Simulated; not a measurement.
Space group P6_3mc (No. 186). a = 4.365 Å, b = 4.365 Å, c = 7.173 Å, α = 90.00°, β = 90.00°, γ = 120.00°
| atom | site | symmetry | x | y | z |
| --- | --- | --- | --- | --- | --- |
| In | 2b | 3m. | 0.6667 | 0.3333 | 0.5005 |
| As | 2b | 3m. | 0.6667 | 0.3333 | 0.8750 |

Equation of state of this InAs structure (not necessarily the ground state), with shape and atoms relaxed at each volume where symmetry leaves them free. Level of theory: DFT PBE, scalar-relativistic, plane waves, PAW.

Plane waves to 420 eV, a k mesh through Γ of 12×12×6 on the computed 4-atom cell and Gaussian smearing (0.10 eV); no spin polarisation.

```tsv
V (Å³/atom)	E − E(largest V) (meV/atom)	P (GPa)	gap on mesh (eV)
26.040	44.98	8.36	0.16
26.928	6.27	5.70	0.00
27.816	-18.94	3.46	0.00
28.703	-32.77	1.58	0.00
29.591	-37.03	0.00	0.00
30.479	-33.24	-1.33	0.00
31.367	-22.71	-2.44	0.00
32.550	0.00	-3.66	0.00
```

**Question.** Fit a third-order Birch–Murnaghan equation to E(V).

**Answer.** V0 = 29.59 Å³/atom, B0 = 48 GPa, B0' = 4.8.

This wurtzite form isn't the usual stable structure of the compound.

Wall times with 4 atoms in the input, where recorded: PBE fixed-volume relaxation (7 runs), 31 to 77 s each; PBE cell relaxation, 85 s. They ran on one thread of Intel Xeon Platinum 8488C (Sapphire Rapids). This isn't a like-for-like benchmark. The hosts were shared, so the times are rough. The program was a development build.
